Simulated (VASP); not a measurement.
A run of VASP 6.6.1 is set up as follows.

INCAR

```
  PREC = Accurate
  ENCUT = 520
  EDIFF = 1E-6
  ISMEAR = -5
  SIGMA = 0.05
  LREAL = False
  LASPH = True
  NELM = 100
  ALGO = Fast
  ISIF = 2
  LWAVE = False
  LCHARG = False
  GGA = PS
  IBRION = 2
  NSW = 40
  EDIFFG = -0.02
```

The input KPOINTS:

```
Automatic mesh
0
Gamma
  7 7 4
```

POSCAR

```
CdI2
1.0
    4.2440000000      0.0000000000      0.0000000000
   -2.1220000000      3.6754118137      0.0000000000
    0.0000000000      0.0000000000      6.8590000000
I Cd
2 1
Selective dynamics
Direct
    0.6638990000      0.3141720000      0.7547350000  F F F
    0.3378540000      0.6653630000      0.2479530000  T T T
    0.0020170000     -0.0133150000     -0.0062560000  T T T
```

Potentials or basis: VASP PAW PBE potentials, release 64 (I, Cd).

The run is started by

```bash
$ cat potpaw_PBE.64/I/POTCAR potpaw_PBE.64/Cd/POTCAR > POTCAR
$ mpirun -np 1 vasp_std > vasp.out
```

Task: What does it give for the energy gained by relaxing?

Result: 2.7 meV/atom.

Task: Estimate the band gap on the k mesh.

Result: 2.36 eV, indirect (least direct gap 2.52 eV).

Stress tensor (GPa, compression positive):
```
-0.14  0.00  0.00
 0.00 -0.15 -0.08
 0.00 -0.08  0.14
```

Caveat: the PAW data sets were made with another functional, which shifts forces and pressure a little; spin-orbit coupling is left out, which moves the levels of the heavy elements; an odd mesh through Γ misses points on the zone boundary, where band edges often lie.

Cost: the PBEsol relaxation behind this (3 atoms in its input) needed 21 min of wall time on one MPI rank of Intel Xeon Platinum 8375C (Ice Lake). The host was shared with other jobs.
